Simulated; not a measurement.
Input and command of a calculation (plane waves; scalar-relativistic PAW potentials unless the input names others):

```yaml
crystal:
  lattice:
    - [3.1541397672, -5.463130331, 0.0]
    - [-6.3082795344, 0.0, 0.0]
    - [0.0, 0.0, -12.1450302921]
  atoms:
    - { symbol: W, position: [0.1595928779, 0.3386393942, 0.2481018294] }
    - { symbol: W, position: [0.6607903923, 0.338638391, 0.2480906262] }
    - { symbol: W, position: [0.1603697561, 0.8389758209, 0.2475930243] }
    - { symbol: W, position: [0.660765901, 0.8397938357, 0.2480896451] }
    - { symbol: W, position: [0.3307265351, 0.1801106574, 0.7492311777] }
    - { symbol: W, position: [0.8271685052, 0.173033769, 0.7493720628] }
    - { symbol: W, position: [0.3307526934, 0.6695152267, 0.7491664568] }
    - { symbol: W, position: [0.8201076839, 0.6695184439, 0.7491597659] }
    - { symbol: S, position: [0.1603785759, 0.3396259018, 0.8800866845] }
    - { symbol: S, position: [0.6606507655, 0.3396624612, 0.8801023472] }
    - { symbol: S, position: [0.1605177741, 0.8396503458, 0.8765774673] }
    - { symbol: S, position: [0.6606222722, 0.8398076029, 0.8800771341] }
    - { symbol: S, position: [0.3272944713, 0.1728674522, 0.3774006679] }
    - { symbol: S, position: [0.8270277295, 0.1723617113, 0.3779201012] }
    - { symbol: S, position: [0.3273402846, 0.6720998548, 0.3774154924] }
    - { symbol: S, position: [0.826495225, 0.6721052545, 0.3774016695] }
    - { symbol: S, position: [0.1589308046, 0.3389053044, 0.6184915352] }
    - { symbol: S, position: [0.6612570165, 0.3388809584, 0.6184780608] }
    - { symbol: S, position: [0.1606003107, 0.8399063919, 0.6279829898] }
    - { symbol: S, position: [0.6612683661, 0.8412782136, 0.6184593851] }
    - { symbol: S, position: [0.3270892424, 0.1724616729, 0.118431964] }
    - { symbol: S, position: [0.8270637601, 0.1723728258, 0.1182343343] }
    - { symbol: S, position: [0.3271113424, 0.6722767192, 0.1184172195] }
    - { symbol: S, position: [0.826935924, 0.6723066791, 0.1184158023] }
    - { symbol: H, position: [0.1613241588, -0.1573231589, 0.5140714542] }
  host:
    lattice:
      - [3.1541397672, 0.0, 0.0]
      - [-1.5770698836, 2.7315651655, 0.0]
      - [0.0, 0.0, 12.1450302921]
    atoms:
      - { symbol: W, position: [0.3333333333, 0.6666666667, 0.7501964938] }
      - { symbol: W, position: [0.6666666667, 0.3333333333, 0.2498035062] }
      - { symbol: S, position: [0.3333333333, 0.6666666667, 0.1201425056] }
      - { symbol: S, position: [0.6666666667, 0.3333333333, 0.6205429627] }
      - { symbol: S, position: [0.3333333333, 0.6666666667, 0.3794570373] }
      - { symbol: S, position: [0.6666666667, 0.3333333333, 0.8798574944] }
total_charge: 1
basis:
  ecutwfc: 420
  xc_grid: 2
kpoints:
  mp_grid: { grid: [3, 3, 2], shift: [0.0, 0.0, 0.5] }
hamiltonian:
  xc: pbe
  dispersion: d3bj
scf:
  occupations: { method: gaussian, width: 0.01 }
  max_iter: 50
output:
  forces: true
  eigenvalues: true
magnetization:
  spin_polarized: 2.5
```

```bash
dft run input.yaml --threads 4 --pin off --max-ram 10240MiB --backend cpu --events-out ev --progress --plain --runs-dir out
```

Q: What will the program do with this input?

A: The program refuses it, because of a value of the wrong type (magnetization.spin_polarized: not typed → 2.5). Without that key it is accepted.

Abridged log:
```
Error: YAML parse error: error: line 60 column 19: invalid boolean (strict mode expects true/false)
  --> <input>:60:19
   |
58 |   eigenvalues: true
59 | magnetization:
60 |   spin_polarized: 2.5
   |                   ^ invalid boolean (strict mode expects true/false)
```